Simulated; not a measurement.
**Choice of functional: LiAg**

```
Li Ag
1.0
     3.16800    0.00000    0.00000
     0.00000    3.16800    0.00000
     0.00000    0.00000    3.16800
Li Ag
1 1
Direct
  0.00000 0.00000 0.00000
  0.50000 0.50000 0.50000
```

Atom numbers follow the list: Li1, Ag2.

The cell is COD entry 9008815, as deposited and not checked against the literature; nothing was relaxed.

One fixed cell is solved with several functionals by frozen-core PAW, scalar-relativistically. A positive pressure means that the functional wants a larger cell.

The PAW files were made with PBE; their cores are remade for each functional.

The runs use a Γ-centred 13×13×13 k mesh, Fermi–Dirac smearing of 0.05 eV, cutoff 420 eV, no spin polarisation.

Cutoffs: PBE 420 eV, LDA 420 eV, PBEsol 420 eV, r²SCAN 500 eV.

| setting | P (GPa) | lowest level at Γ above −25 eV, from the valence-band top or, without a gap, the Fermi level (eV) |
| --- | --- | --- |
| PBE | 0.38 | -6.11 |
| LDA | ? | -6.11 |
| PBEsol | ? | -6.12 |
| r²SCAN | -1.01 | -6.44 |

Question: What belongs in the row "LDA", column "P (GPa)"?

Answer: -5.17.

Question: Fill in "P (GPa)" for the row "PBEsol".

Answer: -2.43.

Run times: 4 timed runs behind this (inputs of 2 atoms) took 2.4 to 16 s of wall time each, on one thread (processor not recorded). The program was a development build.
